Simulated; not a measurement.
# BN: Mn on a B site

The calculation used DFT PBE, scalar-relativistic, plane waves, PAW. Run with 420 eV cutoff, 3×3×3 k-mesh, Gaussian smearing of 0.01 eV, collinear spin.

Host crystal, relaxed:

```
B N
1.0
     2.51214    0.00000    0.00000
    -1.25607    2.17558    0.00000
     0.00000    0.00000    8.36122
B N
2 2
Direct
  0.00000 0.00000 0.00000
  0.33333 0.66667 0.50000
  0.33333 0.66667 0.00000
  0.66667 0.33333 0.50000
```

Supercell of 48 atoms, rows in host cell vectors: 0 0 1; 2 -2 0; 2 4 0. Atoms relax at the host's cell, keeping the symmetry that the supercell leaves at the site. The cell is small, so energies carry finite-size errors of tenths of an eV. The host's Kohn–Sham gap is 4.38 eV.

Defect: Mn on a B site at (0.000, 0.000, 0.000) of the host cell, charge 0.

(1) Give the relaxed supercell.

Answers

(1)
```
CELL_PARAMETERS angstrom
0.00000 0.00000 8.36122
7.53641 -4.35115 0.00000
0.00000 8.70230 0.00000
ATOMIC_POSITIONS crystal
Mn 0.00000 0.16667 0.33333
B 0.00000 0.66939 0.33333
B 0.00000 0.51105 0.50458
B 0.00000 0.33791 0.67772
B 0.00000 0.16667 0.83606
B 0.00000 0.99542 0.50648
B 0.00000 0.83333 0.66667
B 0.00000 0.66394 0.83061
B 0.00000 0.50000 0.00000
B 0.00000 0.33981 0.16209
B 0.00000 0.99352 0.98895
B 0.00000 0.82228 0.16019
B 0.50000 0.00020 0.16686
B 0.50000 0.50000 0.16673
B 0.50000 0.33314 0.33333
B 0.50000 0.16667 0.49980
B 0.50000 0.00007 0.66667
B 0.50000 0.83353 0.33333
B 0.50000 0.66660 0.49993
B 0.50000 0.49980 0.66647
B 0.50000 0.33327 0.83327
B 0.50000 0.16667 0.00020
B 0.50000 0.83333 0.83340
B 0.50000 0.66673 0.00000
N 0.00000 0.97220 0.13887
N 0.00000 0.50553 0.16583
N 0.00000 0.36113 0.33333
N 0.00000 0.16667 0.52780
N 0.00000 0.99916 0.67220
N 0.00000 0.83436 0.33333
N 0.00000 0.67304 0.50084
N 0.00000 0.49897 0.66564
N 0.00000 0.33417 0.83970
N 0.00000 0.16667 0.00103
N 0.00000 0.82780 0.82696
N 0.00000 0.66030 0.99447
N 0.50000 0.16667 0.16663
N 0.50000 0.66667 0.16667
N 0.50000 0.49998 0.33333
N 0.50000 0.33337 0.50004
N 0.50000 0.16667 0.66665
N 0.50000 0.99996 0.33333
N 0.50000 0.83334 0.50000
N 0.50000 0.66666 0.66666
N 0.50000 0.50000 0.83333
N 0.50000 0.33333 0.00000
N 0.50000 0.00000 0.83334
N 0.50000 0.83335 0.00002
```
Around the defect: 3 N at 1.69 Å. The run ended with a moment of 2.00 μB, which may not be the ground spin state.

Cost: 4 runs of about 76 core-minutes in all, on Arm Neoverse V1 (shared hosts).